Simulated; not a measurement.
YCl under changes of volume

One of the cells (27.969 Å³/atom); the others are scaled copies at fixed shape and fractional positions:

```
Y Cl
1.0
     1.87615    1.08320    9.17500
    -1.87615    1.08320    9.17500
     0.00000   -2.16639    9.17500
Y Cl
2 2
Direct
  0.78317 0.78317 0.78317
  0.21683 0.21683 0.21683
  0.61170 0.61170 0.61170
  0.38830 0.38830 0.38830
```

```yaml
Program: an electronic-structure code
Functional: PBEsol
Potentials_or_basis: all-electron LAPW, scalar-relativistic
Cutoff: 196 eV (chosen from the basis error)
Basis_error_allowed: 0.001 eV/atom
k_mesh: 8 × 8 × 8
Occupations: fermi-dirac, width 0.05 eV
Spin: no spin polarisation
```

```csv
volume (Å³/atom),energy over the lowest point (meV/atom),pressure (GPa),largest force (eV/Å)
26.291,?,?,?
26.850,2.83,1.4,0.244
27.409,0.00,0.3,0.099
27.969,0.64,-0.6,0.145
28.528,4.44,-1.5,0.192
29.087,11.13,-2.3,0.275
29.647,20.45,-3.0,0.382
```

What does the run at 26.291 Å³/atom give?

Energy over the lowest point 9.45 meV/atom; pressure 2.6 GPa; largest force 0.400 eV/Å.

Worked out: A Birch-Murnaghan fit of order 3 (a polynomial in V^(-2/3)) to the other rows has its minimum at 27.58 Å³/atom with B0 = V·E''(V) = 48 GPa and B' = 3.6 at fixed shape and positions, which overstates the stiffness. It gives 9.47 meV/atom at 26.291 Å³/atom, against the run's 9.45, and -dE/dV = 2.5 GPa, against 2.6.

Energies are extrapolated to zero smearing.

Timing: 7 timed runs behind this (PBEsol single point; inputs of 4 atoms) took 29 to 37 s of wall time each (median 31 s), on 2 threads of Intel Xeon Platinum 8375C (Ice Lake). Launch command: `dft run input.yaml --threads 2 --pin off --max-ram 8192MiB --backend cpu --events-out ev --progress --plain --runs-dir out`. The hosts were shared with other jobs. The program was a development build.
